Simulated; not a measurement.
# KScO2: ab initio molecular dynamics

The task here is to estimate one member of a computed series from the others.

Method: DFT PBE, scalar-relativistic, plane waves, PAW.

## The structure to begin with

It takes space group R-3m (No. 166, trigonal). Conventional cell: a = 3.221 Å, b = 3.221 Å, c = 18.323 Å, α = 90.00°, β = 90.00°, γ = 120.00°. Around K (site symmetry -3m) lie 6 O at 2.70 Å. Around Sc (site symmetry -3m) lie 6 O at 2.16 Å. Around O (site symmetry 3m) lie 3 Sc at 2.16 Å and 3 K at 2.70 Å.

Coordinates:

```
CELL_PARAMETERS angstrom
3.22123 5.57933 0.00000
-3.22123 5.57933 0.00000
0.00000 3.71955 6.10781
ATOMIC_POSITIONS crystal
K 0.00000 0.00000 0.00000
K 0.00000 0.50000 0.00000
K 0.50000 0.00000 0.00000
K 0.50000 0.50000 0.00000
Sc 0.50000 0.50000 0.50000
Sc 0.50000 0.00000 0.50000
Sc 0.00000 0.50000 0.50000
Sc 0.00000 0.00000 0.50000
O 0.22617 0.22617 0.32149
O 0.22617 0.72617 0.32149
O 0.72617 0.22617 0.32149
O 0.72617 0.72617 0.32149
O 0.77383 0.77383 0.67851
O 0.77383 0.27383 0.67851
O 0.27383 0.77383 0.67851
O 0.27383 0.27383 0.67851
```

It goes back to an entry of the Materials Project, which need not be the stable form.

The cell is taken as given, not relaxed at this level.

Set-up of the first run:

File input.yaml:

```yaml
crystal:
  lattice:
    - [3.2212256938, 5.5793265644, 0.0]
    - [-3.2212256938, 5.5793265644, 0.0]
    - [0.0, 3.7195510429, 6.107812312]
  atoms:
    - { symbol: K, position: [0.0, 0.0, 0.0] }
    - { symbol: K, position: [0.0, 0.5, 0.0] }
    - { symbol: K, position: [0.5, 0.0, 0.0] }
    - { symbol: K, position: [0.5, 0.5, 0.0] }
    - { symbol: Sc, position: [0.5, 0.5, 0.5] }
    - { symbol: Sc, position: [0.5, 0.0, 0.5] }
    - { symbol: Sc, position: [0.0, 0.5, 0.5] }
    - { symbol: Sc, position: [0.0, 0.0, 0.5] }
    - { symbol: O, position: [0.22617029, 0.22617029, 0.32148913] }
    - { symbol: O, position: [0.22617029, 0.72617029, 0.32148913] }
    - { symbol: O, position: [0.72617029, 0.22617029, 0.32148913] }
    - { symbol: O, position: [0.72617029, 0.72617029, 0.32148913] }
    - { symbol: O, position: [0.77382971, 0.77382971, 0.67851087] }
    - { symbol: O, position: [0.77382971, 0.27382971, 0.67851087] }
    - { symbol: O, position: [0.27382971, 0.77382971, 0.67851087] }
    - { symbol: O, position: [0.27382971, 0.27382971, 0.67851087] }
  symmetry: { detect: false }
basis:
  ecutwfc: 420
kpoints:
  mp_grid: { grid: [2, 2, 2], shift: [0.5, 0.5, 0.5] }
hamiltonian:
  xc: pbe
scf:
  occupations: { method: gaussian, width: 0.1 }
output:
  forces: true
  stress: true
  eigenvalues: true
```

The run is started by

```bash
$ dft run input.yaml --threads 4 --pin off --max-ram 5120MiB --backend cpu --events-out ev --progress --plain --runs-dir out
```

Among the steps run: Reference: the perfect supercell; A trajectory at 450 K; More of the same log: dynamics (nvt_langevin) at 450 K, volume x 1.01.

One table of the session follows, with a row left open; its other results are not shown here.

Pair distribution functions g(r) over the second half, up to half the cell's height:

| r (Å) | K-O |
| --- | --- |
| 1.75 | 0.0 |
| 1.85 | 0.0 |
| 1.95 | 0.0 |
| 2.05 | 0.0 |
| 2.15 | 0.0 |
| 2.25 | 0.0 |
| 2.35 | 0.0 |
| 2.45 | ? |
| 2.55 | 2.6 |

Estimate the missing values for r (Å) = 2.45.

Worked estimate for «K-O». A straight line through the neighbours (2.35, 0.0) and (2.55, 2.6) gives 0.0 + (2.6 − 0.0) × (2.45 − 2.35) / (2.55 − 2.35) = 1.3; a parabola fitted to 3 rows on both sides gives 0.9.

**Answer.** K-O: 0.4. In «K-O» the line misses by +0.9 and the parabola by +0.5.

Limits of these values: Warnings in the runs' records: stress scf threshold loose, symmetry auto disabled.

Wall-clock times with 16 atoms in the input, where recorded: PBE single point, 3.5 s; PBE dynamics run, 3.5 min. They ran on 4 threads of Arm Neoverse N1. This isn't a like-for-like benchmark. The hosts were shared, so the times are rough. The program was a development build.
